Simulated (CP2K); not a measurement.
# MgTe under changes of volume

One of the cells (26.262 Å³/atom); the others are scaled copies at fixed shape and fractional positions:

```
Te Mg
1.0
     4.20360    0.00000    0.00000
     2.10180    3.64043    0.00000
     2.10180    1.21348    3.43223
Te Mg
1 1
Direct
  0.50000 0.50000 0.50000
  0.00000 0.00000 0.00000
```

The cell comes from a database or a generator and needn't be the stable form of this composition.

| Property | Result |
| --- | --- |
| Program | CP2K 2026.2 |
| Functional | LDA |
| Potentials or basis | GTH_POTENTIALS Te GTH-PADE-q6, Mg GTH-PADE-q10; TZVP-MOLOPT-PBE-GTH basis |
| Density cutoff | 19048 eV |
| k mesh | 8 × 8 × 8 |
| Occupations | fermi-dirac, width 0.01 eV |
| Spin | no spin polarisation |

| volume (Å³/atom) | energy over the lowest point (meV/atom) | pressure (GPa) | gap on the mesh (eV) |
| --- | --- | --- | --- |
| 24.686 | ? | ? | ? |
| 25.211 | 1.14 | 0.9 | 0.26 |
| 25.736 | 0.00 | -0.2 | 0.25 |
| 26.262 | 2.27 | -1.1 | 0.23 |
| 26.787 | 7.47 | -2.0 | 0.22 |
| 27.312 | 15.34 | -2.8 | 0.21 |
| 27.837 | 25.76 | -3.5 | 0.20 |

Problem. What does the run at 24.686 Å³/atom give?

Solution. Energy over the lowest point 5.93 meV/atom; pressure 2.1 GPa; gap on the mesh 0.27 eV.

Worked out: A Birch-Murnaghan fit of order 3 (a polynomial in V^(-2/3)) to the other rows has its minimum at 25.64 Å³/atom with B0 = V·E''(V) = 50 GPa and B' = 3.9. It gives 5.88 meV/atom at 24.686 Å³/atom, against the run's 5.93, and -dE/dV = 2.0 GPa, against 2.1. A straight line through the other rows of the gap, of slope -0.621 eV per unit of ln V, extrapolates to 0.27 eV, against the run's 0.27.

Energies are extrapolated to zero smearing.

Caveats: spin-orbit coupling is left out, which moves the levels of the heavy elements; the basis of atomic orbitals isn't converged, which shifts pressures, moduli and gaps.

A mesh can miss the band edges.

Cost: 7 timed runs behind this (LDA single point; inputs of 2 atoms) took 12 to 16 s of wall time each (median 14 s), on one thread of Arm Neoverse V2. Launch command: `OMP_NUM_THREADS=1 cp2k.psmp -i mgte_eos.inp -o mgte_eos.out`. The hosts were shared with other jobs, which can slow a run.
